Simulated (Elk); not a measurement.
## Moving the volume of the cell in Au

It takes space group P6_3/mmc (No. 194, hexagonal). The conventional cell has a = 2.900 Å, b = 2.900 Å, c = 4.880 Å, α = 90.00°, β = 90.00°, γ = 120.00°. Au (site symmetry -6m2) is surrounded by 12 Au at 2.90 to 2.96 Å.

This isn't the form of Au at room conditions, which is fcc.

Kept alike: task band structure; functional PBEsol; k mesh 11 × 11 × 6; occupations fermi-dirac, width 0.05 eV; no spin polarisation. Program: Elk, all-electron APW+lo. The mesh is that of the run's cell of 2 atoms. No spin-orbit coupling.

```csv
"volume of cell, f (times the cell shown)",free energy over the lowest row (meV/atom)
0.85,145.78
0.9,36.02
0.95,0.00
1,18.05
1.05,75.05
1.1,156.21
```

The cell shown is the unstrained one; x, y and z are its Cartesian axes; atoms keep their fractions. For a metal such a mesh leaves the last digits unconverged.

Task: What does the volume of the cell change here?

Result: The free energy is lowest at 0.95, and 156.21 meV an atom higher at 1.1.

Time and hardware: 6 timed runs behind this (PBEsol band structure; inputs of 2 atoms) took 91 to 98 s of wall time each (median 96 s), on 2 threads of Arm Neoverse V1. Launch command: `OMP_NUM_THREADS=2 elk`. The hosts were shared with other jobs.
